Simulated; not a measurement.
# WCl6: normal modes

This session takes WCl6 and sets out to get the zone-centre phonons.

Method: DFT PBE+D3(BJ), scalar-relativistic, plane waves, PAW.

3 further runs of the same task are left out: 1 that didn't finish, 2 set aside as unsound or not needed.

**1. Starting point**

Symmetry: R-3, No. 148, trigonal system. The conventional cell has a = 6.123 Å, b = 6.123 Å, c = 16.769 Å, α = 90.00°, β = 90.00°, γ = 120.00°. Around W (site symmetry -3) lie 6 Cl at 2.30 Å. Cl (site symmetry 1) is surrounded by 1 W at 2.30 Å.

Structure file:

```xyz
7
Lattice="3.0615 1.7675 5.5897 -3.0615 1.7675 5.5897 0.0000 -3.5351 5.5897" Properties=species:S:1:pos:R:3 pbc="T T T"
W     0.0000    0.0000    0.0000
Cl    0.9200   -1.8969    6.9185
Cl    1.1828    1.7452    6.9185
Cl   -2.1028    0.1517    6.9185
Cl   -0.9200    1.8969    9.8505
Cl   -1.1828   -1.7452    9.8505
Cl    2.1028   -0.1517    9.8505
```

This cell was relaxed beforehand with the same method: volume 25.93 Å³/atom, gap on the mesh 1.67 eV.

**2. The undisturbed cell**

File input.yaml:

```yaml
crystal:
  lattice:
    - [3.061478353, 1.7675453512, 5.5896539125]
    - [-3.061478353, 1.7675453512, 5.5896539125]
    - [0.0, -3.5350907025, 5.5896539124]
  atoms:
    - { symbol: W, position: [0.0, 0.0, 0.0] }
    - { symbol: Cl, position: [0.3839677635, 0.0834584757, 0.7703023351] }
    - { symbol: Cl, position: [0.7703023351, 0.3839677635, 0.0834584757] }
    - { symbol: Cl, position: [0.0834584757, 0.7703023351, 0.3839677635] }
    - { symbol: Cl, position: [0.6160322365, 0.9165415243, 0.2296976649] }
    - { symbol: Cl, position: [0.2296976649, 0.6160322365, 0.9165415243] }
    - { symbol: Cl, position: [0.9165415243, 0.2296976649, 0.6160322365] }
basis:
  ecutwfc: 420
kpoints:
  mp_grid: { grid: [6, 6, 6] }
hamiltonian:
  xc: pbe
  dispersion: d3bj
scf:
  occupations: { method: gaussian, width: 0.05 }
output:
  forces: true
  stress: true
  eigenvalues: true
```

Run with:

```bash
$ dft run input.yaml --threads 2 --pin off --max-ram 5120MiB --backend cpu --events-out ev --progress --plain --runs-dir out
```

Output:

```text
Warning: RAYON_NUM_THREADS=2 ignored (pool sized by the plan → 2); use --threads N
Engine: dft, x86_64-unknown-linux-gnu
Pseudopotentials: kind: paw
Pseudopotential: W, paw, valence charge 14, recommended cutoff 420 eV (normal), W.paw
Pseudopotential: Cl, paw, valence charge 7, recommended cutoff 420 eV (normal), Cl.paw
Functional definition: PBE
  parameter kappa = 0.804
  parameter beta = 0.06672455060314922
  exchange = pbe_x(kappa = kappa, mu = beta*pi^2/3)
  correlation = pbe_c(beta = beta)
Crystal: 7 atoms, lattice volume = 181.484 Å³
Basis set: ecut = 420 eV, 3523 PW (Γ), exchange–correlation on 90×90×90 points (8 copies of the dense FFT grid, shifted against one another)
Bands: 35, of which v1, the nominal top of the filled ones, is band 28 counted from 1 (27 counted from 0)
Symmetry: 6 space group operations
Space group: R-3 (ITA 148), of the structure as read, at distance tolerance 5.7e-5 Å
k-points: 40 of 216
Non-local potential: W, projectors of the file, l = 0: 3, l = 1: 2, l = 2: 2, l = 3: 1
Non-local potential: Cl, projectors of the file, l = 0: 2, l = 1: 2, l = 2: 2
PAW form: soft (Blöchl's): semilocal exchange-correlation on the pseudo side does not see the compensation charge
PAW one-centre angular grid: W, 590 points (default); XC on 64 Gauss nodes
PAW one-centre angular grid: Cl, 110 points (default); XC on 64 Gauss nodes
Initial density: superposition of atomic densities (neutral atoms: chi_scale 0, normalization atom), corrected by the library's trained network
Initial wavefunctions: pseudopotential atomic-orbital guess
Functional: x = pbe(κ = 0.804, μ = 0.2195149727645171), c = pbe(β = 0.06672455060314922)
SCF iter   1: F=—  HF=-16869.275279 eV  |F-HF|=—  |Δ(HF+E_count)|=         —  Δρ=6.54e-4  dr2=3.74e-4  ethr=1.77e-3  ⟨swp⟩=7.5  Hψ=6553  notcnv=0
preconditioner: auto → Resta (q_TF=auto, 2.243 Å⁻¹)  ε∞=4.8  [insulator: Δε(μ)=1.669 eV  Ē_g=9.747 eV  σ=0.050 eV  W_gap=1.00  n_scr=32 (ndim 8)  ℏωp=19.1 eV  f_vac=0.050  D(μ)=0.00/eV (n_scr^D=0)  ε∞_Penn≈4.8]
SCF iter   2: F=—  HF=-16869.275225 eV  |F-HF|=—  |Δ(HF+E_count)|=   5.41e-5  Δρ=3.80e-4  dr2=2.70e-4  ethr=6.67e-7  ⟨swp⟩=3.0  Hψ=3432  notcnv=0  defer=2
SCF iter   3: F=—  HF=-16869.275417 eV  |F-HF|=—  |Δ(HF+E_count)|=   1.92e-4  Δρ=2.12e-4  dr2=1.01e-4  ethr=4.83e-7  ⟨swp⟩=2.6  Hψ=2367  notcnv=0
automatic band count: iteration 3 solves 33 bands in place of 35: the levels show a gap, and the empty bands left out lie too high to hold charge; the band table lists the bands solved (type scf.n_extra_bands for more)
SCF iter   4: F=—  HF=-16869.275537 eV  |F-HF|=—  |Δ(HF+E_count)|=   1.19e-4  Δρ=5.50e-5  dr2=8.00e-6  ethr=1.80e-7  ⟨swp⟩=2.1  Hψ=1889  notcnv=0
SCF iter   5: F=—  HF=-16869.275584 eV  |F-HF|=—  |Δ(HF+E_count)|=   4.67e-5  Δρ=2.28e-5  dr2=1.65e-6  ethr=1.43e-8  ⟨swp⟩=2.0  Hψ=1806  notcnv=0
SCF iter   6: F=-16869.275586 eV  HF=-16869.275586 eV  |F-HF|=1.13e-8  |Δ(HF+E_count)|=   2.57e-6  Δρ=4.71e-6  dr2=8.95e-8  ethr=1.79e-10  ⟨swp⟩=4.0  Hψ=6041  notcnv=0
SCF 1 converged in 6 iterations: F = -16869.275586 eV  dr2 = 8.95e-8
SCF converged after 6 iterations
Free energy (F): -16869.275586 eV
Harris-Foulkes:  -16869.275586 eV  (|F-HF|=1.13e-8)
Internal energy: -16869.275586 eV  (E = F + TS)
E sigma→0 (E₀):  -16869.275586 eV
Fermi energy:    3.011391 eV
--- Per-component energies (eV) ---
  E_band       = -491.476322
  E_kinetic    = 1408.073959
  E_local      = -3450.507530  (includes V_loc(G=0)·N_el)
  E_nonlocal   = 169.301184
  E_hartree    = 1224.685294
  E_xc         = -904.946618
  E_vxc        = -964.383997  (∫ρ·V_xc dr)
  E_paw        = -12515.898905  (= ΣΔE_a)
  E_vpaw       = -103.322878  (= ΣTr[D̂ρ^β])
  E_aug_tail   = 0.000487  (compensation charges beyond the density's cutoff)
  E_ewald      = -2798.478305
  E_disp       = -1.505153  (pairwise vdW)
  E_smearing   = -0.000000  (= −TS)
  E_closure    = -0.000000  (closes the sum)
  Σ components = -16869.275586   (vs F -16869.275586, Δ=0.00e0)
--- Forces (eV/Å), atoms counted from 1 ---
  atom   1  W      0.00000000     0.00000000     0.00000000
  atom   2  Cl    -0.00224427    -0.00365665    -0.00278457
  atom   3  Cl     0.00428888    -0.00011527    -0.00278457
  atom   4  Cl    -0.00204461     0.00377191    -0.00278457
  atom   5  Cl     0.00224427     0.00365665     0.00278457
  atom   6  Cl    -0.00428888     0.00011527     0.00278457
  atom   7  Cl     0.00204461    -0.00377191     0.00278457
  max |Σ_I F_I| component: 2.17e-18 eV/Å
--- Stress (GPa, compression-positive) ---
       -0.015287       0.000000      -0.000000
       -0.000000      -0.015287       0.000000
       -0.000000       0.000000      -0.015771
  P = ⅓ Tr σ = -0.0154 GPa (-0.154 kbar)
--- Band table (eV; the first three rows and the last of 40) ---
  k-point 0: bands = ["-72.6344", "-36.7561", "-36.7561", "-36.7559", "-12.2408", "-11.2828", "-11.2828", "-11.0573", "-10.9750", "-10.9750", "-2.2089", "-1.5776", "-1.5776", "-1.3721", "-1.0400", "-1.0400", "-0.4512", "-0.4512", "-0.1821", "0.7433", "1.3320", "1.6537", "1.6537", "1.9205", "1.9205", "2.0537", "2.0537", "2.1273", "3.8444", "4.1876", "4.1876", "7.6826", "7.6826"]
  k-point 1: bands = ["-72.6344", "-36.7561", "-36.7561", "-36.7559", "-12.1902", "-11.2965", "-11.2823", "-11.0591", "-11.0239", "-10.9828", "-2.1633", "-1.6132", "-1.5475", "-1.3381", "-1.1110", "-1.0703", "-0.4859", "-0.2475", "-0.0815", "0.9039", "1.3603", "1.4831", "1.6512", "1.6906", "1.7864", "1.9933", "2.0470", "2.1537", "3.9475", "4.1350", "4.2555", "7.6173", "7.6735"]
  k-point 2: bands = ["-72.6344", "-36.7561", "-36.7561", "-36.7559", "-12.0688", "-11.3204", "-11.2788", "-11.1842", "-11.0332", "-10.9917", "-2.0881", "-1.6861", "-1.5407", "-1.2974", "-0.9778", "-0.9523", "-0.5978", "-0.1411", "0.1175", "0.9920", "1.1123", "1.3129", "1.5102", "1.6097", "1.8902", "1.9196", "1.9985", "2.0818", "3.9645", "4.0854", "4.4200", "7.5159", "7.6782"]
  k-point 39: bands = ["-72.6344", "-36.7561", "-36.7561", "-36.7559", "-12.0419", "-11.3309", "-11.2615", "-11.2615", "-10.9995", "-10.9995", "-1.9158", "-1.6965", "-1.6965", "-0.9342", "-0.8598", "-0.8598", "-0.2104", "-0.2104", "-0.0905", "0.5604", "0.8371", "1.2284", "1.2284", "1.5413", "1.9437", "1.9437", "1.9786", "1.9786", "4.1476", "4.3346", "4.3346", "7.5005", "7.5005"]
```

It took 3.3 s on 2 threads of Intel Xeon 6975P-C (Granite Rapids), shared host; peak memory 0.6 GiB.

Reference values: F = -16869.2756 eV; pressure -0.02 GPa; largest force 0.005 eV/Å; gap on the mesh 1.67 eV.

**3. Normal modes**

Edit input.yaml of step 2 so:

```diff
@@ -23,4 +23,8 @@
 output:
-  forces: true
-  stress: true
   eigenvalues: true
+phonons:
+  method: fd
+  supercell: [1, 1, 1]
+  amplitude: 0.02
+  eigenvectors: true
+  dielectric: false
```

Run with:

```bash
$ dft run input.yaml --threads 2 --pin off --max-ram 5120MiB --backend cpu --events-out ev --progress --plain --runs-dir out
```

Output, cut to the lines that bear on the results:

```text
Warning: RAYON_NUM_THREADS=2 ignored (pool sized by the plan → 2); use --threads N
[...]
[... 4 set-up lines as earlier in the session ...]
[...]
Crystal: 7 atoms, lattice volume = 181.484 Å³
Basis set: ecut = 420 eV, 3523 PW (Γ), exchange–correlation on 90×90×90 points (8 copies of the dense FFT grid, shifted against one another)
Bands: 35, of which v1, the nominal top of the filled ones, is band 28 counted from 1 (27 counted from 0)
[... 1 set-up line as earlier in the session ...]
k-points: 40 of 216
[...]
SCF iter   1: F=—  HF=-16869.275279 eV  |F-HF|=—  |Δ(HF+E_count)|=         —  Δρ=6.54e-4  dr2=3.74e-4  ethr=1.77e-3  ⟨swp⟩=7.5  Hψ=6553  notcnv=0
[...]
Symmetry: 1 space group operations
[...]
  symmetry images taken by strict's conditions (phonons.symmetry_images: auto; settled by no image being taken that strict refuses)
  ASR residual: 1.021e-2 → 0.000e0 eV/Å²; symmetrization residual: 1.698e-3 eV/Å²
  pairwise dispersion correction: d3bj (s6 = 1.0, s8 = 0.7875, a1 = 0.4289, a2_bohr = 4.4407), with the weights of each atom's references fixed at the reference crystal's, and the forces and stress that the weights' published response gives there kept as a pressure on the atom's counted [...]
  largest component of a force at the reference: 4.2e-3 eV/Å
  ASR residual per site (eV/Å²): 1.02e-2 1.77e-3 1.77e-3 1.77e-3 1.77e-3 1.77e-3 1.77e-3
  Γ frequencies (cm⁻¹): 0.00 0.00 0.00 66.36 66.36 68.27 101.36 101.36 113.83 157.67 157.67 163.21 199.51 199.51 206.23 317.69 317.69 329.51 329.51 337.37 396.75
  density of states and harmonic sums: on the 12×12×12 q-mesh, interpolated from the force constants of a 1×1×1 supercell (no non-analytic term)
  largest difference from the sums on the solved wave vectors: F 3.76e-1 eV, S 4.91e-4 and C_V 1.15e-4 eV/K
[...]
```

Run time: 93 s. Hardware: 2 threads of Intel Xeon 6975P-C (Granite Rapids), shared host; peak memory 0.9 GiB.

The modes, lowest first (cm⁻¹, without the LO–TO term): 1: 0, 2: 0, 3: 0, 4: 66, 5: 66, 6: 68, 7: 101, 8: 101, 9: 114, 10: 158, 11: 158, 12: 163, 13: 200, 14: 200, 15: 206, 16: 318, 17: 318, 18: 330, 19: 330, 20: 337, 21: 397. Three modes near zero are the rigid translations.

**4. Outcome**

| quantity | value |
| --- | --- |
| modes | 21 from 0 to 397 cm⁻¹ |

In words: The cell is stable against its own zone-centre modes, which says nothing of other wave vectors. These runs have no spin-orbit coupling; with W it would split and shift bands.
